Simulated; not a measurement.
Ga2Cu: strain energy, fitted

Ga2Cu, P4/mmm, a = 2.820 Å, c = 5.734 Å. The structure is a COD entry; whether it is the stable form wasn't checked. The program: r2SCAN, PAW, 500 eV, Γ-centred 18×18×10 mesh on 3 atoms, Gaussian smearing 0.10 eV; no spin polarisation. Series: biaxial strain in the a-b plane, c and atoms relaxed; x is the strain in per cent. y is the free energy over the unstrained cell, V0 = 15.203 Å³/atom.

| x (%) | y (meV/atom) |
| --- | --- |
| -4.5 | 33.60 |
| -3.0 | 13.68 |
| -1.5 | 2.79 |
| 0.0 | 0.00 |
| 1.5 | 4.03 |
| 3.0 | 13.49 |
| 4.5 | ? |

Question: Fit y = c2 x² + c3 x³ to the other rows, turn c2 into a modulus, and predict the missing energy.

Answer: Least squares on the rows shown. y = 1.5486 x² − 0.020957 x³. In eV per unit strain² c2 is 15.49; M is the biaxial modulus (E = M V0 ε²): 15.49 × 160.2 / (15.203) = 163 GPa. With a term in x⁴ added, the coefficient of x² becomes 1.412, 9 % less, which shows how far this figure hangs on the form. At x = 4.5 the fit asked for gives 29.45 meV/atom. The run gave 27.47 meV/atom, so the fit is 1.98 meV/atom too high, 5.9 % of the span of the series, against an rms of 0.59 meV/atom on the fitted rows. The row lies outside the fitted range. With a term in x⁴ added, a fit to the same known rows predicts 33.20 meV/atom, further off still.

Wall time of the runs with 3 atoms in the input, where recorded: r2SCAN single point, 29 s on one thread of virtual AMD Turin (Zen 5); r2SCAN cell relaxation (6 runs), 3.1 to 4.1 min each on one thread of Arm Neoverse V2. This isn't a like-for-like benchmark. The hosts were shared, and the program was a development build.
